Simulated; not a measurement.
# How InP relaxes around defects on P sites

Host: InP (zinc blende type, F-43m), a cell from the COD. Each run holds one defect in a supercell and relaxes the ions at the host's lattice; DFT with the program (plane waves and PAW, scalar-relativistic, PBE). Charged cells have a uniform background.

| defect | cell charge | atoms in the cell | neighbours in the host (Å) | after relaxing (Å) | change (%) | gap on the mesh (eV) |
| --- | --- | --- | --- | --- | --- | --- |
| N for P | 0 | 54 | 4 In at 2.54 | 2.26 | -11.0 | 0.2 |
| S for P | +1 | 54 | 4 In at 2.54 | 2.63 | +3.5 | 0.6 |
| Se for P | +1 | 54 | 4 In at 2.54 | ? | ? | ? |
| Te for P | +1 | 54 | 4 In at 2.54 | 2.82 | +10.9 | 0.7 |

Task: Estimate the withheld values for Se for P (+1).

Result: after relaxing (Å): 2.71; change (%): +6.4; gap on the mesh (eV): 0.7. The neighbours move outwards for S for P (+1), Se for P (+1) and Te for P (+1). They move inwards for N for P. The widest shell is that of Te for P (+1) (+10.9 %), the tightest that of N for P (-11.0 %).

The perfect cells hold 54 atoms, so the defects feel their images. The atoms started on their sites, so minima off the site may be missed. Runs in which the defect rebuilt its surroundings (a neighbour moved by more than 0.75 Å, or the shell split) are left out, so the table shows the tamer cases.

Time and hardware: 4 timed runs behind this (inputs of 54 atoms) took 1.9 to 6.6 min of wall time each, on 4 threads of various Arm Neoverse and Intel Xeon processors. Launch command: `dft run input.yaml --threads 4 --pin off --max-ram 8192MiB --backend cpu --events-out ev --progress --plain --runs-dir out`. The machines were shared with other jobs. The program was a development build.
